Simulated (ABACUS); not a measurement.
# AlP (F-43m) in ABACUS: single point with TASK

Aim: the single point of AlP with TASK.

All numbers are computed with ABACUS 3.10.1; they aren't measurements. Logs are shortened: lines on timing, memory, paths and dates and some standing lists are left out, and cuts for length are marked.

**1. The crystal as given**

Symmetry: F-43m, No. 216, cubic system. The conventional cell has a = 5.451 Å, b = 5.451 Å, c = 5.451 Å, α = 90.00°, β = 90.00°, γ = 90.00°. P (site symmetry -43m) has 4 Al at 2.36 Å as nearest neighbours. Al (site symmetry -43m) has 4 P at 2.36 Å as nearest neighbours.

**2. Single point, TASK**

File INPUT:

```
INPUT_PARAMETERS
suffix              AlP
calculation         scf
basis_type          pw
pseudo_dir          ./
symmetry            1
dft_functional      MGGA_X_TASK+LDA_C_PW
ecutwfc             69
pseudo_rcut         10
nspin               1
nbands              18
ks_solver           dav
smearing_method     fd
smearing_sigma      0.00367493
scf_thr             1e-08
scf_nmax            100
mixing_type         broyden
mixing_beta         0.7
cal_force           1
cal_stress          1
mixing_tau          1
out_chg             1
out_pot             2
out_elf             1
```

File STRU:

```
ATOMIC_SPECIES
P 30.9738 P_ONCV_PBE-1.2.upf
Al 26.9815 Al_ONCV_PBE-1.2.upf

LATTICE_CONSTANT
1.8897261246

LATTICE_VECTORS
0.0000000000 2.7255000000 2.7255000000
2.7255000000 0.0000000000 2.7255000000
2.7255000000 2.7255000000 0.0000000000

ATOMIC_POSITIONS
Direct

P
0.0
1
0.7500000000 0.7500000000 0.7500000000 1 1 1

Al
0.0
1
0.0000000000 0.0000000000 0.0000000000 1 1 1
```

File KPT:

```
K_POINTS
0
Gamma
5 5 5 0 0 0
```

Potentials or basis: SG15 ONCV 1.2 PBE, plane waves.

Launch:

```bash
$ OMP_NUM_THREADS=1 mpirun -np 4 abacus > log
```

running log:

```text
ABACUS v3.10.1

               Atomic-orbital Based Ab-initio Computation at UStc

 ------------------------------------------------------------------------------------

 READING GENERAL INFORMATION
                           global_out_dir = OUT.AlP/
                           global_in_card = INPUT
                               pseudo_dir = ./
                              orbital_dir =
                                    DSIZE = 4
                                    GSIZE = 1

 READING UNITCELL INFORMATION
                                    ntype = 2
                  lattice constant (Bohr) = 1.88973
              lattice constant (Angstrom) = 1

 READING ATOM TYPE 1
                               atom label = P
                      L=0, number of zeta = 1
                      L=1, number of zeta = 1
                      L=2, number of zeta = 1
             number of atom for this type = 1

 READING ATOM TYPE 2
                               atom label = Al
                      L=0, number of zeta = 1
                      L=1, number of zeta = 1
                      L=2, number of zeta = 1
             number of atom for this type = 1

                        TOTAL ATOM NUMBER = 2
DIRECT COORDINATES
    atom                   x                   y                   z     mag                  vx                  vy                  vz
taud_P1            0.7500000000        0.7500000000        0.7500000000  0.0000        0.0000000000        0.0000000000        0.0000000000
taud_Al1            0.0000000000        0.0000000000        0.0000000000  0.0000        0.0000000000        0.0000000000        0.0000000000

                          Volume (Bohr^3) = 273.253
                             Volume (A^3) = 40.4919

 Lattice vectors: (Cartesian coordinate: in unit of a_0)
                   +0             +2.7255             +2.7255
              +2.7255                  +0             +2.7255
              +2.7255             +2.7255                  +0
 Reciprocal vectors: (Cartesian coordinate: in unit of 2 pi/a_0)
            -0.183453           +0.183453           +0.183453
            +0.183453           -0.183453           +0.183453
            +0.183453           +0.183453           -0.183453
 The esolver type has been set to : ksdft_pw

                PAO radial cut off (Bohr) = 10

 Read in pseudopotential file is P_ONCV_PBE-1.2.upf
                     pseudopotential type = NC
          exchange-correlation functional = PBE
                 nonlocal core correction = 0
                        valence electrons = 5
                                     lmax = 1
                           number of zeta = 0
                     number of projectors = 4
                           L of projector = 0
                           L of projector = 0
                           L of projector = 1
                           L of projector = 1
 XC functional updated to : MGGA_X_TASK+LDA_C_PW
          exchange-correlation functional = MGGA_X_TASK+LDA_C_PW
                PAO radial cut off (Bohr) = 10
[... 160 lines left out ...]
        3             75            869
        4             76            872
 --------------- sum -------------------
        4            301           3479

 SETUP NONLOCAL PSEUDOPOTENTIALS IN PLANE WAVE BASIS
 P non-local projectors:
 projector 1 L=0
 projector 2 L=0
 projector 3 L=1
 projector 4 L=1
 Al non-local projectors:
 projector 1 L=0
 projector 2 L=0
 projector 3 L=1
 projector 4 L=1
      TOTAL NUMBER OF NONLOCAL PROJECTORS = 16

 Init Non-Local PseudoPotential table :
 Init Non-Local-Pseudopotential done.

                                     npwx = 663

 -------------------------------------------
 SELF-CONSISTENT
 -------------------------------------------
                                 init_chg = atomic

 PW ALGORITHM --------------- ION=   1  ELEC=   1--------------------------------
 Notice: Threshold on eigenvalues was too large.
 hsover_error=0.16 > DRHO=0.107237
 Origin diag ethr = 0.01
 New diag ethr = 0.00067023

 Density error is 0.107153939267
                          Error Threshold = 0.000670229777465
----------------------------------------------------------
     Energy           Rydberg                 eV
----------------------------------------------------------
 E_KohnSham     -149.8985968925      -2039.4750399424
 E_Harris       -151.8347134025      -2065.8172564710
 E_Fermi        0.7056526934         9.6008974391
----------------------------------------------------------
[... 99 lines left out ...]
 Density error is 2.13899518306e-10
                          Error Threshold = 9.70177162542e-11
----------------------------------------------------------
     Energy           Rydberg                 eV
----------------------------------------------------------
 E_KohnSham     -150.1023004670      -2042.2465692599
 E_KS(sigma->0) -150.1023004670      -2042.2465692599
 E_Harris       -150.1023658492      -2042.2474588297
 E_band         -39.9121926656       -543.0332399264
 E_one_elec     -102.4533382295      -1393.9491790422
 E_Hartree      43.3389003091        589.6559892573
 E_xc           -17.4405965373       -237.2914894268
 E_Ewald        -73.5472660093       -1000.6618900482
 E_entropy(-TS) -0.0000000000        -0.0000000000
 E_descf        0.0000000000         0.0000000000
 E_exx          0.0000000000         0.0000000000
 E_Fermi        0.7621878004         10.3700970319
----------------------------------------------------------

 charge density convergence is achieved
 final etot is -2042.2465693 eV
 EFERMI = 10.370097032 eV
The vacuum level is 8.1987593439 eV

 STATE ENERGY(eV) AND OCCUPATIONS    NSPIN == 1
 1/10 kpoint (Cartesian) = 0.0000 0.0000 0.0000 (663 pws)
       1       -103.660      0.0160000
       2       -60.8587      0.0160000
       3       -60.8587      0.0160000
       4       -60.8587      0.0160000
       5       -5.16451      0.0160000
       6        8.85746      0.0160000
[... 98 lines left out ...]
       5       -2.82078       0.384000
       6        3.06399       0.384000
[... 10 lines left out ...]
      17        28.9720        0.00000
      18        30.7847        0.00000

[... levels at 4 further k points ...]

------------------------------------------------------------------------------------------
 TOTAL-FORCE (eV/Angstrom)
------------------------------------------------------------------------------------------
                        P1         0.0000000000         0.0000000000         0.0000000000
                       Al1         0.0000000000         0.0000000000         0.0000000000
------------------------------------------------------------------------------------------

----------------------------------------------------------------
 TOTAL-STRESS (KBAR)
----------------------------------------------------------------
       115.3632955222        -0.0000000000         0.0000000000
        -0.0000000000       115.3632955222         0.0000000000
        -0.0000000000         0.0000000000       115.3632955222
----------------------------------------------------------------
 TOTAL-PRESSURE: 115.363296 KBAR

 --------------------------------------------
 !FINAL_ETOT_IS -2042.2465692599341764 eV
 --------------------------------------------
```

It took 7.5 s on 4 MPI ranks of AMD EPYC 9R45 (Zen 5), shared host; peak memory 0.24 GiB.

Results:

```yaml
Free_energy: -2042.2466 eV
Pressure: 11.5 GPa
Band_gap_on_the_k_mesh: 3.08 eV, indirect (least direct gap 5.27 eV)
```

Levels at points of the mesh, in eV from the valence-band top:
```
           k point  band 5  band 6  band 7  band 8  band 9  band 10  band 11  band 12
(0.00, 0.00, 0.00)  -14.02    0.00    0.00    0.00    5.94     7.26     7.26     7.26
```

Caveat: the potentials were made for another functional, which shifts forces and pressure; an odd mesh through Γ misses points on the zone boundary, where band edges often lie.

**3. Against experiment**

Step 2. The gap isn't set beside the deposited one, since this odd mesh misses points on the zone boundary.
